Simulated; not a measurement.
**Calculated electric field gradients for Cs2ZnFeC6N6**

The cell is a computed structure from the Materials Project (it need not be an observed phase), taken as it stands.

```
Cs Zn Fe C N
1.0
     0.00000    5.22613    5.22613
     5.22613    0.00000    5.22613
     5.22613    5.22613    0.00000
Cs Zn Fe C N
2 1 1 6 6
Cartesian
  2.6131 2.6131 2.6131
  7.8392 7.8392 7.8392
  5.2261 5.2261 5.2261
  0.0000 0.0000 0.0000
  5.2261 8.5686 5.2261
  8.5686 5.2261 5.2261
  5.2261 1.8837 5.2261
  5.2261 5.2261 1.8837
  1.8837 5.2261 5.2261
  5.2261 5.2261 8.5686
  3.0643 5.2261 5.2261
  5.2261 5.2261 7.3880
  5.2261 5.2261 3.0643
  5.2261 7.3880 5.2261
  5.2261 3.0643 5.2261
  7.3880 5.2261 5.2261
```

Atoms are numbered from 1 in the order listed; like atoms form one site, named after its first atom.

Level of theory: DFT, PBE, plane waves and PAW, scalar-relativistic, collinear spin, 420 eV cutoff, Γ-centred 5×5×5 k-points, Fermi–Dirac smearing 0.05 eV. Start moments as typed (μB): 3 on each Fe, none on the rest.

Conventions: |V_zz| ≥ |V_yy| ≥ |V_xx|, η = (V_xx − V_yy)/V_zz, C_Q = eQV_zz/h.

¹³³Cs: I = 7/2, Q = -3.430 mb; Zn-67: I = 5/2, Q = 122.0 mb; 14N: I = 1, Q = 20.44 mb. Q values from Pyykkö, Mol. Phys. 116, 1328 (2018).

```csv
site,atoms (order as listed),first shell,"V_xx, V_yy, V_zz (10²¹ V/m²)",η,C_Q (MHz)
Cs,"1, 2","12 N at 3.72 Å, 12 C at 3.77 Å","0.00, 0.00, 0.00",–,0
Zn,3,6 N at 2.16 Å,"0.00, 0.00, 0.00",–,0
Fe,4,6 C at 1.88 Å,"0.00, 0.00, 0.00",–,–
C,"5, 6, 7, 8, 9, 10","1 N at 1.18 Å, 1 Fe at 1.88 Å, angle 180°; also 1 Zn at 3.34 Å","2.77, 2.77, -5.53",0.00,–
N,"11, 12, 13, 14, 15, 16","1 C at 1.18 Å, 1 Zn at 2.16 Å, angle 180°; also 1 Fe at 3.06 Å","2.44, 2.44, -4.89",0.00,-2.42
```

An axis of threefold or higher order runs through C and N, so V_zz lies along it and η is zero. Cs, Zn and Fe sit on a cubic site, where every gradient vanishes.

Fe, C have no stable isotope with a ground-state quadrupole moment in the table, so no C_Q is given.

The largest force is 0.4 eV/Å, so the atoms aren't at the calculated equilibrium and relaxing them would move these values. The start moments die out, and the run ends without spin.

Run time: the run behind this (16 atoms in its input) took 48 s (wall time) on one thread of Intel Xeon Platinum 8488C (Sapphire Rapids). The command was `dft run input.yaml --threads 1 --pin off --max-ram 2560MiB --backend cpu --events-out ev --progress --plain --runs-dir out`. The host was shared, and the program was a development build.
